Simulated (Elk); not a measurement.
## RbBr in Elk: the effect of functional

Crystal: RbBr.

```xyz
2
Lattice="0.0000 3.4270 3.4270 3.4270 0.0000 3.4270 3.4270 3.4270 0.0000" Properties=species:S:1:pos:R:3 pbc="T T T"
Rb    0.0000    0.0000    0.0000
Br    3.4270    3.4270    3.4270
```

Alike in all runs:

- Program: Elk 11.2.3 (patched build)
- Task: band structure
- Potentials or basis: APW+lo
- rgkmax: 8
- k mesh: 7 × 7 × 7
- Occupations: fermi-dirac, width 0.05 eV
- Spin: no spin polarisation

```tsv
functional	gap on the mesh (eV)
LDA	3.95
PBEsol	4.23
TB-mBJ	?
```

Task: What does the run with functional TB-mBJ give?

Result: gap on the mesh 6.83 eV.

Caveats: this is a model potential without an energy functional, so only levels have meaning (some runs).

Runs at the PBE level aren't shown here.

Timing: 3 timed runs behind this (inputs of 2 atoms) took 7.7 to 35 s of wall time each, on 2 threads of AMD EPYC 9R45 (Zen 5). The hosts were shared with other jobs.
